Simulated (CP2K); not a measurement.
Write the native input for CP2K 2026.2 that does the following.

```
Task                                            : single point
Functional                                      : r2SCAN
Dispersion                                      : D3(BJ)+ATM
Potentials or basis                             : POTENTIAL_UZH Hg GTH-SCAN-q12, S GTH-SCAN-q6; TZVP-MOLOPT-SCAN-GTH basis
Density cutoff                                  : 9184 eV
k mesh                                          : 8 × 8 × 8
Occupations                                     : fermi-dirac, width 0.05 eV
Spin                                            : no spin polarisation
SCF solver                                      : diagonalisation with k points
Quickstep method                                : GPW
EPS_DEFAULT                                     : 1.0E-10
EPS_SCF                                         : 1.0E-6
MAX_SCF                                         : 100
SCF_GUESS                                       : ATOMIC
k points reduced by the point group             : yes
Mesh centred on Gamma                           : yes
CHOLESKY                                        : OFF
EPS_EIGVAL                                      : 1.0E-7
MIXING METHOD                                   : BROYDEN_MIXING
MIXING ALPHA                                    : 0.4
NBUFFER                                         : 8
NGRIDS                                          : 5
Basis sets                                      : Hg TZVP-MOLOPT-SCAN-GTH-q12, S TZVP-MOLOPT-SCAN-GTH-q6
Potentials                                      : Hg GTH-SCAN-q12 of POTENTIAL_UZH, S GTH-SCAN-q6 of POTENTIAL_UZH
D3 from the s-dftd3 library (D3_REFERENCE_CODE) : yes
ADDED_MOS                                       : [10]
REL_CUTOFF (Ry)                                 : 60 Ry
MIXING BETA (1/bohr)                            : 1.5 1/bohr
CUTOFF of the grids                             : 675 Ry
Cutoff radius of the dispersion sum (A)         : 20
```

The system is HgS.

```
Hg S
1.0
     4.13778    0.00000    0.00000
     2.06889    3.58342    0.00000
     2.06889    1.19447    3.37848
Hg S
1 1
Direct
  0.00000 0.00000 0.00000
  0.75000 0.75000 0.75000
```

Measurements of this composition are mostly on another form, of space group No. 152.

The input as run:

hgs_scf.inp

```
&GLOBAL
  PROJECT hgs_scf
  RUN_TYPE ENERGY_FORCE
  PRINT_LEVEL LOW
&END GLOBAL
&FORCE_EVAL
  METHOD QS
  STRESS_TENSOR ANALYTICAL
  &DFT
    BASIS_SET_FILE_NAME BASIS_MOLOPT_UZH
    POTENTIAL_FILE_NAME POTENTIAL_UZH
    &MGRID
      CUTOFF 675
      REL_CUTOFF 60
      NGRIDS 5
    &END MGRID
    &QS
      METHOD GPW
      EPS_DEFAULT 1.0E-10
    &END QS
    &KPOINTS
      SCHEME MONKHORST-PACK 8 8 8
      GAMMA_CENTERED T
      SYMMETRY T
      SYMMETRY_BACKEND SPGLIB
    &END KPOINTS
    &SCF
      SCF_GUESS ATOMIC
      EPS_SCF 1.0E-6
      MAX_SCF 100
      ADDED_MOS 10
      CHOLESKY OFF
      EPS_EIGVAL 1.0E-7
      &DIAGONALIZATION ON
        ALGORITHM STANDARD
      &END DIAGONALIZATION
      &MIXING ON
        METHOD BROYDEN_MIXING
        ALPHA 0.4
        BETA 1.5
        NBUFFER 8
      &END MIXING
      &SMEAR ON
        METHOD FERMI_DIRAC
        ELECTRONIC_TEMPERATURE 580.23
      &END SMEAR
    &END SCF
    &XC
      &XC_FUNCTIONAL
        &MGGA_X_R2SCAN
        &END MGGA_X_R2SCAN
        &MGGA_C_R2SCAN
        &END MGGA_C_R2SCAN
      &END XC_FUNCTIONAL
      &VDW_POTENTIAL
        POTENTIAL_TYPE PAIR_POTENTIAL
        &PAIR_POTENTIAL
          TYPE DFTD3(BJ)
          REFERENCE_FUNCTIONAL r2SCAN
          PARAMETER_FILE_NAME dftd3.dat
          R_CUTOFF 20
          CALCULATE_C9_TERM T
          REFERENCE_C9_TERM T
          D3_REFERENCE_CODE T
        &END PAIR_POTENTIAL
      &END VDW_POTENTIAL
    &END XC
    &PRINT
      &KPOINTS ON
      &END KPOINTS
      &MULLIKEN ON
      &END MULLIKEN
      &MO ON
        ENERGIES T
        OCCUPATION_NUMBERS T
        &EACH
          QS_SCF 0
        &END EACH
        ADD_LAST NUMERIC
      &END MO
    &END PRINT
  &END DFT
  &SUBSYS
    &CELL
      A 4.1377767515 0.0000000000 0.0000000000
      B 2.0688883757 3.5834197820 0.0000000000
      C 2.0688883757 1.1944732607 3.3784805702
      PERIODIC XYZ
    &END CELL
    &COORD
      SCALED
      Hg  0.0000000000 0.0000000000 0.0000000000
      S   0.7500000000 0.7500000000 0.7500000000
    &END COORD
    &KIND Hg
      BASIS_SET TZVP-MOLOPT-SCAN-GTH-q12
      POTENTIAL GTH-SCAN-q12
    &END KIND
    &KIND S
      BASIS_SET TZVP-MOLOPT-SCAN-GTH-q6
      POTENTIAL GTH-SCAN-q6
    &END KIND
    &PRINT
      &ATOMIC_COORDINATES ON
      &END ATOMIC_COORDINATES
      &CELL ON
      &END CELL
    &END PRINT
  &END SUBSYS
  &PRINT
    &FORCES ON
    &END FORCES
    &STRESS_TENSOR ON
    &END STRESS_TENSOR
  &END PRINT
&END FORCE_EVAL
```

Potentials or basis: POTENTIAL_UZH Hg GTH-SCAN-q12, S GTH-SCAN-q6; TZVP-MOLOPT-SCAN-GTH basis.

Command:

```console
$ OMP_NUM_THREADS=1 cp2k.psmp -i hgs_scf.inp -o hgs_scf.out
```

Results of the run:

* Pressure: 1.3 GPa
* Band gap on the k mesh: none (metal or under the smearing width)
* Mulliken charges: Hg +0.66; S -0.66 e

Caveat: Mulliken charges move with the basis; the basis of atomic orbitals isn't converged, which shifts pressures, moduli and gaps; pairwise dispersion overbinds metals, which lowers pressure and volume.

Wall time 75 s on 1 thread of Arm Neoverse V2 (shared host), peak memory 0.44 GiB.
